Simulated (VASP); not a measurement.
# Zn3Cu (P1) in VASP: reference runs

Reference runs on Zn3Cu: the cell as given.

Everything below comes from runs of VASP 6.6.1. Logs are shortened: lines on timing, memory, paths and dates and some standing lists are left out, and cuts for length are marked.

**1. The cell of the first run**

The typed cell holds 8 atoms: a = 3.030 Å, b = 4.333 Å, c = 8.941 Å, α = 104.02°, β = 99.76°, γ = 90.00°.

The cell comes from a database or a generator and needn't be the stable form of this composition.

**2. Single point, PBE (a zone-boundary wave of random shape, sigma 0.15 Å)**

INCAR

```
PREC     = Accurate       # precision mode
ENCUT    = 520            # plane-wave cutoff, eV
EDIFF    = 1E-7           # SCF threshold, eV
ISMEAR   = -1             # smearing method
SIGMA    = 0.05           # smearing width, eV
LREAL    = False          # projectors in reciprocal space
LASPH    = True           # aspherical terms in the spheres
NELM     = 80             # most SCF steps
ALGO     = Normal         # electronic algorithm
ISIF     = 2              # what is computed and relaxed
LWAVE    = False          # write WAVECAR
LCHARG   = True           # write CHGCAR
GGA      = PE             # functional
LELF     = True           # ELF
LVHAR    = True         
NBANDS   = 57             # bands
```

KPOINTS

```
Automatic mesh
0
Gamma
  9 6 3
```

POSCAR

```
Zn3Cu
1.0
    3.0300120000      0.0000000000      0.0000000000
    0.0000000000      4.3331800000      0.0000000000
   -1.5150060000     -2.1665900000      8.5410380000
Zn Cu
6 2
Direct
    0.9499128900      0.3643585400      0.7528318000
    0.3137671100      0.8993214600      0.7745282000
    0.2870815800      0.2874382800      0.5059395300
    0.7129184200      0.7125617200      0.4940604700
    0.6846663500      0.1323268100      0.2363364600
    0.0516536500      0.6039931900      0.2363035400
    0.0747923700      0.9940552000      0.9775712600
    0.4252076300      0.5059448000      0.0224287400
```

Potentials or basis: VASP PAW PBE potentials, release 64 (Zn, Cu).

Command:

```sh
cat potpaw_PBE.64/Zn/POTCAR potpaw_PBE.64/Cu/POTCAR > POTCAR
mpirun -np 1 vasp_std > vasp.out
```

OUTCAR:

```text
PREC = Accurate
   ENCUT = 520
   EDIFF = 1E-7
   ISMEAR = -1
   LREAL = False
   LASPH = True
   NELM = 80
   ISIF = 2
   GGA = PE

 ion  position               nearest neighbor table
   1  0.950  0.364  0.753-   2 2.33   2 2.52   8 2.52   3 2.54   3 2.68   7 2.84   2 2.85   2 3.01
                             4 3.05
   2  0.314  0.899  0.775-   7 2.02   1 2.33   1 2.52   7 2.65   4 2.78   1 2.85   4 2.91   1 3.01

   3  0.287  0.287  0.506-   4 2.28   1 2.54   4 2.54   1 2.68   5 2.71   4 2.79   5 2.81   4 3.01
                             6 3.04
   4  0.713  0.713  0.494-   3 2.28   3 2.54   6 2.62   6 2.73   2 2.78   3 2.79   2 2.91   5 2.96
                             3 3.01   1 3.05
   5  0.685  0.132  0.236-   6 2.33   6 2.55   7 2.65   3 2.71   7 2.71   6 2.80   8 2.81   3 2.81
                             4 2.96   6 2.99
   6  0.052  0.604  0.236-   5 2.33   8 2.34   8 2.41   5 2.55   4 2.62   4 2.73   5 2.80   5 2.99
                             3 3.04
   7  0.075  0.994  0.978-   2 2.02   8 2.37   8 2.46   2 2.65   5 2.65   5 2.71   1 2.84
   8  0.425  0.506  0.022-   6 2.34   7 2.37   6 2.41   7 2.46   1 2.52   5 2.81

  LATTYP: Found a body centered orthorhombic cell.
 ALAT       =     3.0300120000
 B/A-ratio  =     1.4300867455
 C/A-ratio  =     5.6376265177

  Lattice vectors:

 A1 = (   1.5150060000,   2.1665900000,  -8.5410380000)
 A2 = (  -1.5150060000,  -2.1665900000,  -8.5410380000)
 A3 = (  -1.5150060000,   2.1665900000,   8.5410380000)

Analysis of symmetry for initial positions (statically):
=====================================================================
 Subroutine PRICEL returns:
 Original cell was already a primitive cell.

 Routine SETGRP: Setting up the symmetry group for a
 body centered orthorhombic supercell.

 Subroutine GETGRP returns: Found  1 space group operations
 (whereof  1 operations were pure point group operations)
 out of a pool of  8 trial point group operations.

The static configuration has the point symmetry C_1 .

Analysis of symmetry for dynamics (positions and initial velocities):
=====================================================================
 Subroutine PRICEL returns:
 Original cell was already a primitive cell.

 Routine SETGRP: Setting up the symmetry group for a
 body centered orthorhombic supercell.

 Subroutine GETGRP returns: Found  1 space group operations
 (whereof  1 operations were pure point group operations)
 out of a pool of  8 trial point group operations.

The dynamic configuration has the point symmetry C_1 .

 Subroutine INISYM returns: Found  1 space group operations
 (whereof  1 operations are pure point group operations),
 and found     1 'primitive' translations

----------------------------------------------------------------------------------------

                                     Primitive cell

  volume of cell :     112.1403

  direct lattice vectors                    reciprocal lattice vectors
     3.030012000  0.000000000  0.000000000     0.330031696  0.000000000  0.058540894
     0.000000000  4.333180000  0.000000000     0.000000000  0.230777397  0.058540894
    -1.515006000 -2.166590000  8.541038000     0.000000000  0.000000000  0.117081788

  length of vectors
     3.030012000  4.333180000  8.940843670     0.335183467  0.238086629  0.117081788

  position of ions in fractional coordinates (direct lattice)
     0.949912890  0.364358540  0.752831800
     0.313767110  0.899321460  0.774528200
     0.287081580  0.287438280  0.505939530
     0.712918420  0.712561720  0.494060470
     0.684666350  0.132326810  0.236336460
     0.051653650  0.603993190  0.236303540
     0.074792370  0.994055200  0.977571260
     0.425207630  0.505944800  0.022428740

  ion indices of the primitive-cell ions
   primitive index   ion index
                 1           1
                 2           2
                 3           3
                 4           4
                 5           5
                 6           6
                 7           7
                 8           8

[... 28 lines left out ...]
|           W    W  A    A  R    R  N    N  II  N    N   GGGG   !!!           |
|                                                                             |
|     Your reciprocal lattice and k-lattice belong to different lattice       |
|     classes:                                                                |
|                                                                             |
|        The reciprocal lattice is face-centered orthorhombic,                |
|        whereas your k-lattice is triclinic.                                 |
|                                                                             |
|     Results are often still useful ...                                      |
|                                                                             |
 -----------------------------------------------------------------------------

 WARNING: IBZKPT: internal override: KBLOWUP is changed to .FALSE.
      ... skipping the blow-up phase ...

 Subroutine IBZKPT returns following result:
 ===========================================

 Found     82 irreducible k-points:

 Following reciprocal coordinates:
            Coordinates               Weight
  0.000000  0.000000  0.000000      1.000000
  0.111111  0.000000 -0.000000      2.000000
  0.222222  0.000000 -0.000000      2.000000
  0.333333  0.000000 -0.000000      2.000000
  0.444444  0.000000 -0.000000      2.000000
  0.000000  0.166667 -0.000000      2.000000
[... 16 lines left out ...]
 -0.111111  0.333333 -0.000000      2.000000
  0.000000  0.500000 -0.000000      1.000000
 [... further k-points ...]
   k-points           NKPTS =     82   k-points in BZ     NKDIM =     82   number of bands    NBANDS=     57
   number of dos      NEDOS =    301   number of ions     NIONS =      8
   total plane-waves  NPLWV =  53760
   dimension x,y,z NGX =    24 NGY =   32 NGZ =   70
   dimension x,y,z NGXF=    48 NGYF=   64 NGZF=  140
   ions per type =               6   2
   NGX,Y,Z   is equivalent  to a cutoff of  13.17, 12.28, 13.02 a.u.
   NGXF,Y,Z  is equivalent  to a cutoff of  26.34, 24.55, 26.03 a.u.
 SYSTEM =  unknown system
   PREC   = accura    normal or accurate (medium, high low for compatibility)
   ISTART =      0    job   : 0-new  1-cont  2-samecut
   ICHARG =      2    charge: 1-file 2-atom 10-const
   ISPIN  =      1    spin polarized calculation?
   LNONCOLLINEAR =      F non collinear calculations
   LSORBIT =      F    spin-orbit coupling
   LASPH  =      T    aspherical Exc in radial PAW
   ENCUT  =  520.0 eV  38.22 Ry    6.18 a.u.   5.63  8.06 16.62*2*pi/ulx,y,z
   NELM   =     80;   NELMIN=  2; NELMDL= -5     # of ELM steps
   EDIFF  = 0.1E-06   stopping-criterion for ELM
   LREAL  =      F    real-space projection
   EDIFFG = 0.1E-05   stopping-criterion for IOM
   NSW    =      0    number of steps for IOM
   IBRION =     -1    ionic relax: 0-MD 1-quasi-New 2-CG
   NFREE  =      0    steps in history (QN), initial steepest desc. (CG)
   ISIF   =      2    stress and relaxation
   ISYM   =      2    0-nonsym 1-usesym 2-fastsym
   POTIM  = 0.5000    time-step for ionic-motion
   TEBEG  =    0.0;   TEEND  =   0.0 temperature during run
   PSTRESS=    0.0 pullay stress
   NELECT =      94.0000    total number of electrons
   NUPDOWN=      -1.0000    fix difference up-down
   EMIN   =  10.00;   EMAX   =-10.00  energy-range for DOS
   EFERMI =   0.00;   METHOD = LEGACY
   ISMEAR =    -1;   SIGMA  =   0.05  broadening in eV -4-tet -1-fermi 0-gaus
   EFERMI_NEDOS =   21; number of points for ismear=-14 and -15
   IALGO  =     38    algorithm
   IMIX   =      4    mixing-type and parameters
     AMIX     =   0.40;   BMIX     =  1.00
     AMIX_MAG =   1.60;   BMIX_MAG =  1.00
  volume/ion in A,a.u.               =      14.02        94.60
  Fermi-wavevector in a.u.,A,eV,Ry     =   1.543584  2.916950 32.417933  2.382651
  Thomas-Fermi vector in A             =   2.649226
   LORBIT       =      0    0 simple, 1 ext, 2 COOP (PROOUT), +10 PAW based schemes
   GGA     = PE    functional components
   LHFCALC =     F    Hartree Fock is set to
   AEXX    =    0.0000 exact exchange contribution
   IVDW    =     0    specifies the selected vdW correction
   LEPSILON=     F    determine dielectric tensor
   LRPA    =     F    only Hartree local field effects (RPA)
 non-spin polarized calculation
  energy-cutoff  :      520.00
  volume of cell :      112.14
 maximum number of plane-waves:      3052
   NGX = 11   NGY = 17   NGZ = 33

 number of electron      93.9999992 magnetization

 Free energy of the ion-electron system (eV)
  ---------------------------------------------------
  ext. energy  EPLUGINS =         0.00000000
  ---------------------------------------------------
  free energy    TOTEN  =       -12.16228010 eV

  energy without entropy =      -12.14839018  energy(sigma->0) =      -12.15533514

 E-fermi :   4.3613     XC(G=0): -11.8984

 val. band max:        4.3559144286   @ k =   0.4444   0.1667   0.3333
 cond. band min:       4.4026131320   @ k =  -0.2222  -0.3333   0.3333
 fundamental gap:      0.0466987034
 Fermi energy:         4.3612819690

 k-point     1 :       0.0000    0.0000    0.0000
  band No.  band energies     occupation
      1      -6.2728      2.00000
      2      -4.7703      2.00000
      3      -4.5630      2.00000
      4      -4.3123      2.00000
      5      -4.2098      2.00000
      6      -4.1066      2.00000
[... 1429 lines left out ...]
     56      13.2987      0.00000
     57      13.4361      0.00000

 [... further k-points ...]

------------------------ aborting loop because EDIFF is reached ----------------------------------------

  FORCE on cell =-STRESS in cart. coord.  units (eV):
  Direction    XX          YY          ZZ          XY          YZ          ZX
  --------------------------------------------------------------------------------------
  -------------------------------------------------------------------------------------
  Total        4.9844915      7.8099716      7.2697490      1.7060746     -1.0049961     -3.9981568
  in kB       71.2147093    111.5830703    103.8647704     24.3751262    -14.3586377    -57.1226922
  external PRESSURE =      95.5541833 kB  Pullay stress =       0.0000000 kB

 VOLUME and BASIS-vectors are now :
 -----------------------------------------------------------------------------
  energy-cutoff  :      520.00
  volume of cell :      112.14
      direct lattice vectors                 reciprocal lattice vectors
     3.030012000  0.000000000  0.000000000     0.330031696  0.000000000  0.058540894
     0.000000000  4.333180000  0.000000000     0.000000000  0.230777397  0.058540894
    -1.515006000 -2.166590000  8.541038000     0.000000000  0.000000000  0.117081788

 POSITION                                       TOTAL-FORCE (eV/Angst)
 -----------------------------------------------------------------------------------
      1.73770     -0.05225      6.42997        -1.065863      0.694439      0.306756
     -0.22270      2.21884      6.61527         3.187754     -0.656979     -3.756850
      0.10336      0.14936      4.32125        -0.600532     -1.647336     -0.210310
      1.41165      2.01723      4.21979         0.644777      1.697979      0.175053
      1.71650      0.06135      2.01856        -0.874252     -1.032819     -0.274988
     -0.20149      2.10524      2.01828         0.720141      0.964049      0.740723
     -1.25440      2.18942      8.34947        -3.090541     -0.418440      3.865236
      1.25440      2.14376      0.19156         1.078516      0.399107     -0.845621
 -----------------------------------------------------------------------------------
    total drift:                                0.001128     -0.000223      0.000938

  FREE ENERGIE OF THE ION-ELECTRON SYSTEM (eV)
  ---------------------------------------------------
  free  energy   TOTEN  =       -12.1622801023 eV

  energy  without entropy=      -12.1483901758  energy(sigma->0) =      -12.15533514
```

Run time: 7.7 min. Hardware: 1 thread of Intel Xeon Platinum 8488C (Sapphire Rapids), shared host; peak memory 0.49 GiB.

What came out:

```
Free energy            : -12.1623 eV
Pressure               : 9.6 GPa
Largest force          : 4.971 eV/Å
Band gap on the k mesh : none (metal or under the smearing width)
```

Forces in eV/Å, atoms in the order of the input:
```
Zn  -1.066  0.694  0.307
Zn   3.188 -0.657 -3.757
Zn  -0.601 -1.647 -0.210
Zn   0.645  1.698  0.175
Zn  -0.874 -1.033 -0.275
Zn   0.720  0.964  0.741
Cu  -3.091 -0.418  3.865
Cu   1.079  0.399 -0.846
```

Levels at points of the mesh, in eV from the Fermi level:
| k point | band 44 | band 45 | band 46 | band 47 | band 48 | band 49 | band 50 | band 51 |
| --- | --- | --- | --- | --- | --- | --- | --- | --- |
| (0.00, 0.00, 0.00) | -2.26 | -1.60 | -1.57 | -0.42 | 0.27 | 0.90 | 2.63 | 3.19 |
| (0.00, 0.50, 0.00) | -2.70 | -2.50 | -2.37 | -1.11 | -0.64 | 3.16 | 3.42 | 7.28 |

Caveat: forces of over 1 eV/Å show positions far from the minimum, so gaps and moduli don't describe the material at rest.
